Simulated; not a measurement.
# TaO2: symmetry broken, then relaxed

Level of theory: DFT r2SCAN, scalar-relativistic, plane waves, PAW. Settings: plane waves to 500 eV, k-mesh 8×8×12 (Γ-centred), Gaussian smearing 0.15 eV. Spin–orbit coupling is left out, which can shift energies with elements as heavy as these. No spin polarisation. Energies are free energies at this smearing, counted from the undisturbed cell; pressure is positive in compression.

The undisturbed cell (relaxed at this level; it needn't be the usual structure):

```xyz
6
Lattice="4.9685 0.0000 0.0000 0.0000 4.9685 0.0000 0.0000 0.0000 2.8457" Properties=species:S:1:pos:R:3 pbc="T T T"
Ta    0.0000    0.0000    1.4229
Ta    2.4842    2.4842    0.0000
O     3.5553    1.4132    1.4229
O     1.4132    3.5553    1.4229
O     1.0711    1.0711    0.0000
O     3.8974    3.8974    0.0000
```

The atoms are displaced (Å, in the unstrained cell):

```csv
atom,ux,uy,uz
Ta1,-0.210,0.006,-0.091
Ta2,0.394,-0.185,0.145
O3,0.189,0.174,-0.036
O4,-0.169,0.099,0.553
O5,-0.010,-0.489,-0.406
O6,-0.194,0.395,-0.165
```

The cell is strained by (0.0183, 0.0443, -0.0376, 0.0566, 0.0452, 0.0346) (xx, yy, zz, yz, xz, xy; engineering shear). Cell and atoms are then relaxed.

Q: Does the relaxation return to the undisturbed structure?

A: Yes (up to a choice of domain or origin): same space group and volume, and an energy 0.0 meV/atom from it. The disturbance itself cost 1591.3 meV/atom. The final space group reads P4_2/mnm (tolerance 0.05 Å) and the volume changes by 0.00 %.

Final structure:

```
CELL_PARAMETERS angstrom
4.96777 -0.00004 0.00000
-0.00003 4.96752 -0.00002
-0.00003 -0.00005 2.84675
ATOMIC_POSITIONS crystal
Ta 0.00000 0.00000 0.50001
Ta 0.50000 0.50000 0.00001
O 0.71542 0.28454 0.49999
O 0.28458 0.71546 0.50000
O 0.21542 0.21546 0.00001
O 0.78457 0.78455 0.99997
```

The relaxation, step by step (energy from the first step; small jumps at an unchanged geometry come where the plane waves are selected anew for the new cell):

```
step  ΔE (meV/atom) largest force component (eV/Å) pressure (GPa)
   1            0.0                          14.517           40.04
   2         -928.6                           7.338            7.37
   3        -1315.6                           2.934            2.50
   4        -1512.6                           2.091            4.66
   5        -1585.6                           0.361            1.85
   6        -1591.3                           0.081            0.77
   7        -1591.5                           0.008           -0.15
   8        -1591.5                           0.002            0.02
   9        -1591.3                           0.001            0.02
```

Cost: 3 runs of about 15 core-minutes in all, on Intel Xeon 6975P-C (Granite Rapids) (shared hosts).